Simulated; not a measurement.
The system is RbAu.

```
CELL_PARAMETERS angstrom
4.09800 0.00000 0.00000
0.00000 4.09800 0.00000
0.00000 0.00000 4.09800
ATOMIC_POSITIONS crystal
Au 0.00000 0.00000 0.00000
Rb 0.50000 0.50000 0.50000
```

Base run:

| Quantity | Value |
| --- | --- |
| Program | unnamed code |
| Functional | LDA |
| Potentials or basis | all-electron LAPW, scalar-relativistic |
| Cutoff | 131 eV (chosen from the basis error) |
| Basis error allowed | 0.001 eV/atom |
| k mesh | 7 × 7 × 7 |
| Occupations | fermi-dirac, width 0.05 eV |
| Spin | no spin polarisation |

Its results: pressure -2.3 GPa.

Q: The run is repeated on the same cell with these changes: functional from LDA to r2SCAN. What comes out?

A: Pressure 0.0 GPa.

Of two timed runs behind this (inputs of 2 atoms), the shorter took 17 s of wall time and the longer 20 s, on one thread of Intel Xeon at 2.7 GHz. The hosts were shared with other jobs. The program was a development build.
